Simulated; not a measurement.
Theory: DFT PBE, scalar-relativistic, plane waves, PAW. All cells share a 420 eV cutoff and Γ-centred k meshes spaced at most about 0.3 Å⁻¹ (about 0.25 or finer for metals, 2π included). No spin polarisation.

Each guess is relaxed in cell and atoms at zero pressure, on a coarse mesh first where it starts far from rest and then on a converged one. The steps can't lower the symmetry of the start, but it can rise. Energies are static (0 K, no zero-point motion).

Two unrelaxed guesses for CaBi2:

A.

```cif
data_structure
_symmetry_space_group_name_H-M 'I4/mmm'
_symmetry_Int_Tables_number 139
_cell_length_a 4.7091
_cell_length_b 4.7091
_cell_length_c 6.2930
_cell_angle_alpha 90.000
_cell_angle_beta 90.000
_cell_angle_gamma 90.000
_cell_volume 139.55
loop_
_atom_site_label
_atom_site_type_symbol
_atom_site_symmetry_multiplicity
_atom_site_Wyckoff_symbol
_atom_site_fract_x
_atom_site_fract_y
_atom_site_fract_z
_atom_site_occupancy
Ca1 Ca 2 a 0.00000 0.00000 0.00000 1
Bi1 Bi 4 d 0.00000 0.50000 0.25000 1
```

B.

```cif
data_structure
_symmetry_space_group_name_H-M 'F-43m'
_symmetry_Int_Tables_number 216
_cell_length_a 7.3834
_cell_length_b 7.3834
_cell_length_c 7.3834
_cell_angle_alpha 90.000
_cell_angle_beta 90.000
_cell_angle_gamma 90.000
_cell_volume 402.50
loop_
_atom_site_label
_atom_site_type_symbol
_atom_site_symmetry_multiplicity
_atom_site_Wyckoff_symbol
_atom_site_fract_x
_atom_site_fract_y
_atom_site_fract_z
_atom_site_occupancy
Ca1 Ca 4 d 0.25000 0.25000 0.75000 1
Bi1 Bi 4 b 0.50000 0.00000 0.00000 1
Bi2 Bi 4 c 0.25000 0.25000 0.25000 1
```

Problem. Where do they end, and which end is lower?

Solution. A ends lower, by 19 meV/atom. A: I4/mmm at 23.3 Å³/atom → I4/mmm at 36.6 Å³/atom; B: F-43m at 33.5 Å³/atom → F-43m at 38.1 Å³/atom. Counting all near atoms (those within 1.25 times the shortest distance at each site; a plus sign parts nearer from farther groups; a slash parts the counts of unlike sites), the end of A has Ca 8, Bi 6 and the end of B has Ca 4+6, Bi 8/4+6. End of A. Conventional cell: a = 5.864 Å, c = 6.394 Å. Ca has 8 Bi at 3.34 Å; Bi has 2 Bi at 3.20 Å, 4 Ca at 3.34 Å and 4 Bi at 4.15 Å. End of B. Conventional cell: a = 7.703 Å. Around Ca lie 4 Bi at 3.34 Å and 6 Bi at 3.85 Å; Bi on its first site is surrounded by 4 Bi at 3.34 Å and 4 Ca at 3.34 Å; Bi on its second site has 4 Bi at 3.34 Å and 6 Ca at 3.85 Å.

Ends held by symmetry can be saddle points. Neither end is the lowest form computed: that has space group Cmcm (No. 63), is reached from a Materials Project cell and lies 241 meV/atom below the better end. For metals, differences of a few meV/atom aren't resolved. These runs have no spin–orbit coupling, which can matter for Bi. Some types were kept out of the candidates beforehand, so the set may lack a known form.
